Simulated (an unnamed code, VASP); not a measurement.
## One calculation of Li, two programs

```
CELL_PARAMETERS angstrom
0.00000 2.20200 2.20200
2.20200 0.00000 2.20200
2.20200 2.20200 0.00000
ATOMIC_POSITIONS crystal
Li 0.00000 0.00000 0.00000
```

This isn't the form of Li at room conditions, which is bcc.

Alike in both runs: task relaxation of cell and atoms; functional PBE; dispersion D3(BJ); k mesh 16 × 16 × 16; occupations gaussian, width 0.1 eV; no spin polarisation.

|  | VASP | unnamed code |
| --- | --- | --- |
| version | VASP 6.6.1 | unnamed code |
| potentials or method | VASP PAW PBE potentials, release 64 (Li_sv) | scalar-relativistic, plane waves, PAW |
| plane-wave cutoff (eV) | 600 | 520 |
| valence electrons in the cell | 3 | 3 |

```tsv
	VASP	unnamed code	unnamed code less VASP
gap on the k mesh at the Fermi level, each at its own relaxed structure (eV)	none	none	-
relaxed volume (Å³/atom)	17.99	18.22	+0.230
relaxed cell length with the largest relative difference (Å)	2.941	2.954	+0.0125
energy change over the relaxation (meV/atom)	-24	-21	+3.3
```

A gap of «none» marks a metal or a gap that the smearing closes.

Caveats: the cutoff is under 1.25 times the usual one of these potentials, so pressure, stress and relaxed cells hold a basis-set (Pulay) error (VASP); the volume moved by over 15 % (VASP); the volume moved by -16 % from the deposited cell, more than functionals usually miss; pairwise dispersion overbinds metals, which lowers pressure and volume.

Run times:

- unnamed code: 8.4 s of wall time on 1 thread of an Arm Neoverse V1, started by `dft run input.yaml --threads 1 --pin off --max-ram 2048MiB --backend cpu --events-out ev --progress --plain --runs-dir out`.

Each time is that of a single run on a shared host, so it is rough. The unnamed code's time covers its whole relaxation, of 5 steps. The unnamed code was a development build.
